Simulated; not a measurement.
# WSe2 (P6_3/mmc): electronic structure

Aim: bands, density of states, charges and moments of WSe2 (P6_3/mmc) at its relaxed cell.

Computed with an electronic-structure code (DFT PBE, scalar-relativistic, plane waves, PAW, unless a step's input says otherwise).

3 further runs of the same task are left out: 1 for a known fault of the program, 1 that didn't finish, 1 set aside as unsound or not needed. Runs told in other sessions of the task aren't counted.

## Step 1: The starting structure

Symmetry: P6_3/mmc, No. 194, hexagonal system. The conventional cell has a = 3.321 Å, b = 3.321 Å, c = 15.269 Å, α = 90.00°, β = 90.00°, γ = 120.00°. W (site symmetry -6m2) is surrounded by 6 Se at 2.55 Å. Se (site symmetry 3m) has 3 W at 2.55 Å in its first shell of neighbours.

Coordinates:

```xyz
6
Lattice="3.3207 0.0000 0.0000 -1.6603 2.8758 0.0000 0.0000 0.0000 15.2692" Properties=species:S:1:pos:R:3 pbc="T T T"
W     0.0000    1.9172    3.8173
W     1.6603    0.9586   11.4519
Se    0.0000    1.9172    9.7737
Se    1.6603    0.9586    2.1391
Se    0.0000    1.9172   13.1302
Se    1.6603    0.9586    5.4955
```

The moments start at W 0.05 μB.

## Step 2: The electronic structure

The input, input.yaml:

```yaml
crystal:
  lattice:
    - [3.3206726644, 0.0, 0.0]
    - [-1.6603363322, 2.875786885, 0.0]
    - [0.0, 0.0, 15.2692400593]
  atoms:
    - { symbol: W, position: [0.3333333333, 0.6666666667, 0.25], spin: 0.05 }
    - { symbol: W, position: [0.6666666667, 0.3333333333, 0.75], spin: 0.05 }
    - { symbol: Se, position: [0.3333333333, 0.6666666667, 0.6400904823] }
    - { symbol: Se, position: [0.6666666667, 0.3333333333, 0.1400904823] }
    - { symbol: Se, position: [0.3333333333, 0.6666666667, 0.8599095177] }
    - { symbol: Se, position: [0.6666666667, 0.3333333333, 0.3599095177] }
basis:
  ecutwfc: 420
  ecutrho_ratio: 4
kpoints:
  mp_grid: { grid: [10, 10, 2] }
  band_path:
    path:
      - [[0.0, 0.0, 0.0], [0.5, 0.0, 0.0], [0.33333333, 0.33333333, 0.0], [0.0, 0.0, 0.0], [0.0, 0.0, 0.5], [0.5, 0.0, 0.5], [0.33333333, 0.33333333, 0.5], [0.0, 0.0, 0.5]]
      - [[0.5, 0.0, 0.5], [0.5, 0.0, 0.0]]
      - [[0.33333333, 0.33333333, 0.5], [0.33333333, 0.33333333, 0.0]]
    npoints: 14
hamiltonian:
  xc: pbe
scf:
  occupations: { method: gaussian, width: 0.05 }
  lower_state_search: "off"
  n_extra_bands: 23
output:
  forces: true
  stress: true
  eigenvalues: true
  populations: true
  dos: { projected: true, de: 0.02, nscf_kmesh: { grid: [15, 15, 3] } }
  bader: true
  write_density: true
  write_potential: true
  elf: true
  volumetric_format: npy
magnetization:
  spin_polarized: true
checkpoint:
  read: start.run
  write: ck
  compress: false
  write_wavefunctions: false
  write_every: 100000
```

It reads its starting density from start.run, saved by an earlier run on this cell.

The run is started by

```console
$ dft run input.yaml --threads 4 --pin off --max-ram 7168MiB --backend cpu --events-out ev --progress --plain --runs-dir out
```

What does the calculation give? Wanted: pressure; gap; Bader charges; highest ELF outside the cores.

The runs gave:

```
                     quantity                          value
                     pressure                       0.00 GPa
                          gap  1.48 eV on the path, indirect
                Bader charges            W +1.09; Se -0.55 e
highest ELF outside the cores      0.89, about 1.0 Å from Se
```

It has an indirect gap of 1.48 eV on the path (valence top at K, conduction bottom between K and Γ); the top 0.3 eV of the valence band is led by W 5d (76 % of the projected weight), the lowest 0.3 eV of the conduction band by W 5d (63 % of the projected weight, then Se 4p with 33 %). It is the Kohn-Sham gap of a semilocal functional; such gaps usually fall short of measured ones. The Bader partition leaves W most positive, at +1.09 e. Against the measured lattice constant a of WSe2, 3.282 Å (quoted in “Random anion distribution in MSxSe2−x (M = Mo, W) crystals and nanosheets”, 2018, pmc:9078701), the calculated 3.321 Å is off by +1.2 %. The calculation is for 0 K without zero-point motion. Against the measured lattice constant c of WSe2, 12.96 Å (quoted in “Random anion distribution in MSxSe2−x (M = Mo, W) crystals and nanosheets”, 2018, pmc:9078701), the calculated 15.269 Å is off by +17.8 %. So large a difference can come from the functional (as between layers that it hardly binds), but also from another choice of axes, another phase or a misread value. 3 values of this kind are on record (12.95 to 12.977 Å); this one was drawn at random among those near their median, those with a stated uncertainty first. Against the measured gap of WSe2, 1.3 eV (indirect; “Time-resolved XUV ARPES with tunable 24–33 eV laser pulses at 30 meV resolution”, 2019, pmc:6684652), the calculated 1.48 eV is off by +13.5 %. Spin–orbit coupling is missing here, so the miss isn't the functional's alone. Spin–orbit coupling is left out, though the cell holds W; in elements this heavy it can shift levels and gaps by tenths of an eV. A run loses the moments it was seeded with; other starts can end magnetic. No dispersion term is included, so distances between weakly bound layers or units are the least certain numbers.

**Sources of the measured values.**

From “Random anion distribution in MSxSe2−x (M = Mo, W) crystals and nanosheets”, 2018, pmc:9078701, for a bulk crystal of WSe2: lattice constant a 3.282 ± 0.001 Å; lattice constant c 12.96 ± 0.01 Å.

From “Time-resolved XUV ARPES with tunable 24–33 eV laser pulses at 30 meV resolution”, 2019, pmc:6684652, for a bulk crystal of WSe2: band gap 1.3 eV (indirect).

Run time: the run behind this (6 atoms in its input, 3 SCF iterations) needed 42 s of wall time on 4 threads of Arm Neoverse V2, with a peak memory of 1.5 GiB. The host was shared, and the program was a development build.
